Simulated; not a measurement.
YN:

```xyz
2
Lattice="0.0000 2.6480 2.6480 2.6480 0.0000 2.6480 2.6480 2.6480 0.0000" Properties=species:S:1:pos:R:3 pbc="T T T"
Y     0.0000    0.0000    0.0000
N     1.3240    1.3240    1.3240
```

The cell comes from a database or a generator and needn't be the stable form of this composition.

```yaml
Program: an electronic-structure code
Task: relaxation of cell and atoms
Functional: HSE06
Potentials_or_basis: built-in PAW
Cutoff: "420 eV (not typed: the program's choice for these potentials)"
k_mesh: 5 × 5 × 5
Occupations: fermi-dirac, width 0.05 eV
Spin: no spin polarisation
```

At the start: volume 18.57 Å³/atom.

Question: Where does the relaxation end?

Answer: It ends after 5 steps and the volume is 18.13 Å³/atom (-2.3 %); space group F-43m (No. 216, to 0.05 Å).

Step by step:
```
step  energy change (eV)  largest force (eV/Å)  volume (Å³)
   1              0.0000                0.0000        37.13
   2             -0.0066                0.0000        35.77
   3             -0.0086                0.0000        36.28
   4             -0.0086                0.0000        36.27
   5             -0.0076                0.0000        36.27
```

Final structure:
```
CELL_PARAMETERS angstrom
0.00000 2.62719 2.62719
2.62719 0.00000 2.62719
2.62719 2.62719 0.00000
ATOMIC_POSITIONS crystal
Y 0.00000 0.00000 0.00000
N 0.25000 0.25000 0.25000
```

Caveat: the plane-wave basis is chosen anew once the cell has moved, so the energies of steps on either side of that aren't comparable; the PAW data sets come from PBE, with cores solved anew for the run's functional, which leaves a small shift of forces and pressure.

Cost: the HSE06 cell relaxation behind this (2 atoms in its input) needed 43 s of wall time on one NVIDIA H100 GPU, with 2 threads of AMD EPYC 7R13 (Zen 3). The host was shared, so the time is rough. The program was a development build.
